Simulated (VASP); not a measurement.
# SnS (F-43m) in VASP: a series of runs

The runs below take SnS through single point, with PBE.

Program: VASP 6.6.1. These are calculated values, not measurements. Logs are shortened: lines on timing, memory, paths and dates and some standing lists are left out, and cuts for length are marked.

### 1 The undisturbed crystal

It takes space group F-43m (No. 216, cubic). Conventional cell: a = 6.530 Å, b = 6.530 Å, c = 6.530 Å, α = 90.00°, β = 90.00°, γ = 90.00°. Sn (site symmetry -43m) has 4 S at 2.83 Å as nearest neighbours. S (site symmetry -43m) is surrounded by 4 Sn at 2.83 Å.

Measurements of this composition are mostly on another form, of space group No. 62.

### 2 Single point, PBE (grid = ENCUT=350 dk=1.6 cell=3x3x2 ISMEAR=0 SIGMA=0.05 LREAL=Auto EDIFF=1e-06)

INCAR reads:

```
ALGO = Fast
EDIFF = 1E-6
ENCUT = 350
GGA = PE
ISIF = 2
ISMEAR = 0
LASPH = T
LCHARG = F
LREAL = Auto
LWAVE = F
NBANDS = 192
NELM = 120
PREC = Accurate
SIGMA = 0.05
```

KPOINTS reads:

```
k-points
0
Gamma
  1 1 1
```

POSCAR reads:

```
SnS
1.0
    0.0000000000      9.7954260000      9.7954260000
    9.7954260000      0.0000000000      9.7954260000
    6.5302840000      6.5302840000      0.0000000000
Sn S
18 18
Direct
    0.0000000000      0.0000000000      0.0000000000
    0.0000000000      0.0000000000      0.5000000000
    0.0000000000      0.3333333333      0.0000000000
    0.0000000000      0.3333333333      0.5000000000
    0.0000000000      0.6666666667      0.0000000000
    0.0000000000      0.6666666667      0.5000000000
    0.3333333333      0.0000000000      0.0000000000
    0.3333333333      0.0000000000      0.5000000000
    0.3333333333      0.3333333333      0.0000000000
    0.3333333333      0.3333333333      0.5000000000
    0.3333333333      0.6666666667      0.0000000000
    0.3333333333      0.6666666667      0.5000000000
    0.6666666667      0.0000000000      0.0000000000
    0.6666666667      0.0000000000      0.5000000000
    0.6666666667      0.3333333333      0.0000000000
    0.6666666667      0.3333333333      0.5000000000
    0.6666666667      0.6666666667      0.0000000000
    0.6666666667      0.6666666667      0.5000000000
    0.0833333333      0.0833333333      0.1250000000
    0.0833333333      0.0833333333      0.6250000000
    0.0833333333      0.4166666667      0.1250000000
    0.0833333333      0.4166666667      0.6250000000
    0.0833333333      0.7500000000      0.1250000000
    0.0833333333      0.7500000000      0.6250000000
    0.4166666667      0.0833333333      0.1250000000
    0.4166666667      0.0833333333      0.6250000000
    0.4166666667      0.4166666667      0.1250000000
    0.4166666667      0.4166666667      0.6250000000
    0.4166666667      0.7500000000      0.1250000000
    0.4166666667      0.7500000000      0.6250000000
    0.7500000000      0.0833333333      0.1250000000
    0.7500000000      0.0833333333      0.6250000000
    0.7500000000      0.4166666667      0.1250000000
    0.7500000000      0.4166666667      0.6250000000
    0.7500000000      0.7500000000      0.1250000000
    0.7500000000      0.7500000000      0.6250000000
```

Potentials or basis: VASP PAW PBE potentials, release 64 (Sn_d, S).

Launch:

```
$ cat potpaw_PBE.64/Sn_d/POTCAR potpaw_PBE.64/S/POTCAR > POTCAR
$ mpirun -np 1 vasp_std > vasp.out
```

OUTCAR:

```text
EDIFF = 1E-6
   ENCUT = 350
   GGA = PE
   ISIF = 2
   ISMEAR = 0
   LASPH = T
   LREAL = Auto
   NELM = 120
   PREC = Accurate

 Found      1 irreducible k-points:

 Following reciprocal coordinates:
            Coordinates               Weight
  0.000000  0.000000  0.000000      1.000000
   k-points           NKPTS =      1   k-points in BZ     NKDIM =      1   number of bands    NBANDS=    192
   number of dos      NEDOS =    301   number of ions     NIONS =     36
   total plane-waves  NPLWV = 453600
   dimension x,y,z NGX =    90 NGY =   90 NGZ =   56
   dimension x,y,z NGXF=   180 NGYF=  180 NGZF=  112
   ions per type =              18  18
   NGX,Y,Z   is equivalent  to a cutoff of  10.80, 10.80, 10.08 a.u.
   NGXF,Y,Z  is equivalent  to a cutoff of  21.60, 21.60, 20.16 a.u.
 SYSTEM =  unknown system
   PREC   = accura    normal or accurate (medium, high low for compatibility)
   ISTART =      0    job   : 0-new  1-cont  2-samecut
   ICHARG =      2    charge: 1-file 2-atom 10-const
   ISPIN  =      1    spin polarized calculation?
   LNONCOLLINEAR =      F non collinear calculations
   LSORBIT =      F    spin-orbit coupling
   LASPH  =      T    aspherical Exc in radial PAW
   ENCUT  =  350.0 eV  25.72 Ry    5.07 a.u.  21.13 21.13 14.09*2*pi/ulx,y,z
   NELM   =    120;   NELMIN=  2; NELMDL= -5     # of ELM steps
   EDIFF  = 0.1E-05   stopping-criterion for ELM
   LREAL  =      T    real-space projection
   EDIFFG = 0.1E-04   stopping-criterion for IOM
   NSW    =      0    number of steps for IOM
   IBRION =     -1    ionic relax: 0-MD 1-quasi-New 2-CG
   NFREE  =      0    steps in history (QN), initial steepest desc. (CG)
   ISIF   =      2    stress and relaxation
   ISYM   =      2    0-nonsym 1-usesym 2-fastsym
   POTIM  = 0.5000    time-step for ionic-motion
   TEBEG  =    0.0;   TEEND  =   0.0 temperature during run
   PSTRESS=    0.0 pullay stress
   NELECT =     360.0000    total number of electrons
   NUPDOWN=      -1.0000    fix difference up-down
   EMIN   =  10.00;   EMAX   =-10.00  energy-range for DOS
   EFERMI =   0.00;   METHOD = LEGACY
   ISMEAR =     0;   SIGMA  =   0.05  broadening in eV -4-tet -1-fermi 0-gaus
   EFERMI_NEDOS =   21; number of points for ismear=-14 and -15
   IALGO  =     68    algorithm
   IMIX   =      4    mixing-type and parameters
     AMIX     =   0.40;   BMIX     =  1.00
     AMIX_MAG =   1.60;   BMIX_MAG =  1.00
  volume/ion in A,a.u.               =      34.81       234.91
  Fermi-wavevector in a.u.,A,eV,Ry     =   1.080205  2.041291 15.875854  1.166842
  Thomas-Fermi vector in A             =   2.216190
   LORBIT       =      0    0 simple, 1 ext, 2 COOP (PROOUT), +10 PAW based schemes
   GGA     = PE    functional components
   LHFCALC =     F    Hartree Fock is set to
   AEXX    =    0.0000 exact exchange contribution
   IVDW    =     0    specifies the selected vdW correction
   LEPSILON=     F    determine dielectric tensor
   LRPA    =     F    only Hartree local field effects (RPA)
 non-spin polarized calculation
 RMM-DIIS sequential band-by-band and
 Gauss-broadening in eV      SIGMA  =   0.05
  energy-cutoff  :      350.00
  volume of cell :     1253.17
 maximum number of plane-waves:     18705
 NGX is ok and might be reduce to    90
   NGX = 43   NGY = 43   NGZ = 29

 number of electron     360.0000253 magnetization

 Free energy of the ion-electron system (eV)
  ---------------------------------------------------
  ext. energy  EPLUGINS =         0.00000000
  ---------------------------------------------------
  free energy    TOTEN  =      -150.98787191 eV

  energy without entropy =     -150.98787191  energy(sigma->0) =     -150.98787191

 E-fermi :   3.2779     XC(G=0):  -7.9496

 val. band max:        2.9976098544   @ k =   0.0000   0.0000   0.0000
 cond. band min:       3.8011051419   @ k =   0.0000   0.0000   0.0000
 fundamental gap:      0.8034952875
 Fermi energy:         3.2778745318

 k-point     1 :       0.0000    0.0000    0.0000
  band No.  band energies     occupation
      1     -18.2929      2.00000
      2     -18.2929      2.00000
      3     -18.2904      2.00000
      4     -18.2904      2.00000
      5     -18.2904      2.00000
      6     -18.2904      2.00000
[... 184 lines left out ...]
    191       5.6221      0.00000
    192       5.7693      0.00000

------------------------ aborting loop because EDIFF is reached ----------------------------------------

  FORCE on cell =-STRESS in cart. coord.  units (eV):
  Direction    XX          YY          ZZ          XY          YZ          ZX
  --------------------------------------------------------------------------------------
  -------------------------------------------------------------------------------------
  Total       -4.3136041     -4.3136041    -11.3164598      3.5070190      0.5339013      0.5339018
  in kB       -5.5149572     -5.5149572    -14.4681315      4.4837354      0.6825946      0.6825952
  external PRESSURE =      -8.4993487 kB  Pullay stress =       0.0000000 kB

 VOLUME and BASIS-vectors are now :
 -----------------------------------------------------------------------------
  energy-cutoff  :      350.00
  volume of cell :     1253.17
      direct lattice vectors                 reciprocal lattice vectors
     0.000000000  9.795426000  9.795426000    -0.051044232  0.051044232  0.051044232
     9.795426000  0.000000000  9.795426000     0.051044232 -0.051044232  0.051044232
     6.530284000  6.530284000  0.000000000     0.076566348  0.076566348 -0.076566348

 POSITION                                       TOTAL-FORCE (eV/Angst)
 -----------------------------------------------------------------------------------
      0.00000      0.00000      0.00000         0.132609      0.132609      0.175972
      3.26514      3.26514      0.00000         0.132609      0.132609      0.175972
      3.26514      0.00000      3.26514         0.132609      0.132609      0.175972
      6.53028      3.26514      3.26514         0.132609      0.132609      0.175972
      6.53028      0.00000      6.53028         0.132609      0.132609      0.175972
      9.79543      3.26514      6.53028         0.132609      0.132609      0.175972
[... 28 lines left out ...]
      8.16286      8.16286     14.69314        -0.132609     -0.132609     -0.175972
     11.42800     11.42800     14.69314        -0.132609     -0.132609     -0.175972
 -----------------------------------------------------------------------------------
    total drift:                                0.000044      0.000044      0.008583

  FREE ENERGIE OF THE ION-ELECTRON SYSTEM (eV)
  ---------------------------------------------------
  free  energy   TOTEN  =      -150.9878719059 eV

  energy  without entropy=     -150.9878719059  energy(sigma->0) =     -150.98787191
```

Run time: 4.5 min. Hardware: 1 thread of Intel Xeon 6975P-C (Granite Rapids), shared host; peak memory 0.81 GiB.

These settings aren't checked as converged: the numbers below hold their error.

What came out:

```
Free energy            : -150.9879 eV
Pressure               : -0.8 GPa
Band gap on the k mesh : 0.80 eV
```

Caveat: the k mesh is coarse (spacing up to 0.83 Å⁻¹), so the values aren't converged; the result breaks the symmetry of the cell; spin-orbit coupling is left out, which moves the levels of the heavy elements; an odd mesh through Γ misses points on the zone boundary, where band edges often lie; the run breaks the cell's symmetry a little.

### 3 Single point, PBE (grid = ENCUT=350 dk=0.6 cell=3x3x2 ISMEAR=0 SIGMA=0.05 LREAL=Auto EDIFF=1e-06)

INCAR is that of step 2.

KPOINTS reads:

```
k-points
0
Gamma
  1 1 2
```

POSCAR is that of step 2.

Potentials or basis: VASP PAW PBE potentials, release 64 (Sn_d, S).

Launch:

```
$ cat potpaw_PBE.64/Sn_d/POTCAR potpaw_PBE.64/S/POTCAR > POTCAR
$ mpirun -np 1 vasp_std > vasp.out
```

It took 8.5 min on 1 thread of Intel Xeon 6975P-C (Granite Rapids), shared host; peak memory 0.86 GiB.

These settings aren't checked as converged: the numbers below hold their error.

What came out:

```yaml
Free_energy: -150.2513 eV
Pressure: -0.6 GPa
Band_gap_on_the_k_mesh: 0.80 eV
```

Caveat: the k mesh is coarse (spacing up to 0.56 Å⁻¹), so the values aren't converged; spin-orbit coupling is left out, which moves the levels of the heavy elements; an odd mesh through Γ misses points on the zone boundary, where band edges often lie; the run breaks the cell's symmetry a little.

### 4 Single point, PBE (grid = ENCUT=300 dk=0.45 cell=3x3x2 ISMEAR=0 SIGMA=0.05 LREAL=Auto EDIFF=1e-06)

Edit INCAR of step 3 so:

```diff
@@ -2,3 +2,3 @@
 EDIFF = 1E-6
-ENCUT = 350
+ENCUT = 300
 GGA = PE
```

KPOINTS reads:

```
k-points
0
Gamma
  2 2 2
```

POSCAR is that of step 3.

Potentials or basis: VASP PAW PBE potentials, release 64 (Sn_d, S).

Launch:

```
$ cat potpaw_PBE.64/Sn_d/POTCAR potpaw_PBE.64/S/POTCAR > POTCAR
$ mpirun -np 1 vasp_std > vasp.out
```

OUTCAR:

```text
EDIFF = 1E-6
   ENCUT = 300
   GGA = PE
   ISIF = 2
   ISMEAR = 0
   LASPH = T
   LREAL = Auto
   NELM = 120
   PREC = Accurate

 Found      6 irreducible k-points:

 Following reciprocal coordinates:
            Coordinates               Weight
  0.000000  0.000000  0.000000      1.000000
  0.500000  0.000000  0.000000      2.000000
  0.500000  0.500000  0.000000      1.000000
  0.000000  0.000000  0.500000      1.000000
  0.500000  0.000000  0.500000      2.000000
  0.500000  0.500000  0.500000      1.000000
[... 1252 lines left out ...]
  Total       -2.8311746     -2.8311746     -2.6594386     -0.2279606     -0.0033980     -0.0033979
  in kB       -3.6196661     -3.6196661     -3.4001011     -0.2914484     -0.0043443     -0.0043442
  external PRESSURE =      -3.5464778 kB  Pullay stress =       0.0000000 kB

 VOLUME and BASIS-vectors are now :
 -----------------------------------------------------------------------------
  energy-cutoff  :      300.00
  volume of cell :     1253.17
      direct lattice vectors                 reciprocal lattice vectors
     0.000000000  9.795426000  9.795426000    -0.051044232  0.051044232  0.051044232
     9.795426000  0.000000000  9.795426000     0.051044232 -0.051044232  0.051044232
     6.530284000  6.530284000  0.000000000     0.076566348  0.076566348 -0.076566348

 POSITION                                       TOTAL-FORCE (eV/Angst)
 -----------------------------------------------------------------------------------
      0.00000      0.00000      0.00000        -0.000725     -0.000725      0.005082
      3.26514      3.26514      0.00000        -0.000725     -0.000725      0.005082
      3.26514      0.00000      3.26514        -0.000725     -0.000725      0.005082
      6.53028      3.26514      3.26514        -0.000725     -0.000725      0.005082
      6.53028      0.00000      6.53028        -0.000725     -0.000725      0.005082
      9.79543      3.26514      6.53028        -0.000725     -0.000725      0.005082
[... 28 lines left out ...]
      8.16286      8.16286     14.69314         0.000725      0.000725     -0.005082
     11.42800     11.42800     14.69314         0.000725      0.000725     -0.005082
 -----------------------------------------------------------------------------------
    total drift:                               -0.001745     -0.001745      0.001741

  FREE ENERGIE OF THE ION-ELECTRON SYSTEM (eV)
  ---------------------------------------------------
  free  energy   TOTEN  =      -149.5726536532 eV

  energy  without entropy=     -149.5726514982  energy(sigma->0) =     -149.57265258
```

It took 20 min on 1 thread of Intel Xeon 6975P-C (Granite Rapids), shared host; peak memory 0.93 GiB.

These settings aren't checked as converged: the numbers below hold their error.

Results:

| Quantity | Value |
| --- | --- |
| Free energy | -149.5727 eV |
| Pressure | -0.4 GPa |
| Band gap on the k mesh | 0.31 eV |

Caveat: the cutoff is under 1.25 times the usual one of these potentials, so pressure, stress and relaxed cells hold a basis-set (Pulay) error; spin-orbit coupling is left out, which moves the levels of the heavy elements.

### 5 For comparison

An earlier run on the cell as given: functional PBE; potentials or basis VASP PAW PBE potentials, release 64 (Sn_d, S); cutoff 520 eV; k mesh 7 × 7 × 7; occupations fermi-dirac, width 0.05 eV; no spin polarisation.

* Pressure: -0.1 GPa
* Band gap on the k mesh: 0.40 eV, indirect (least direct gap 0.81 eV)
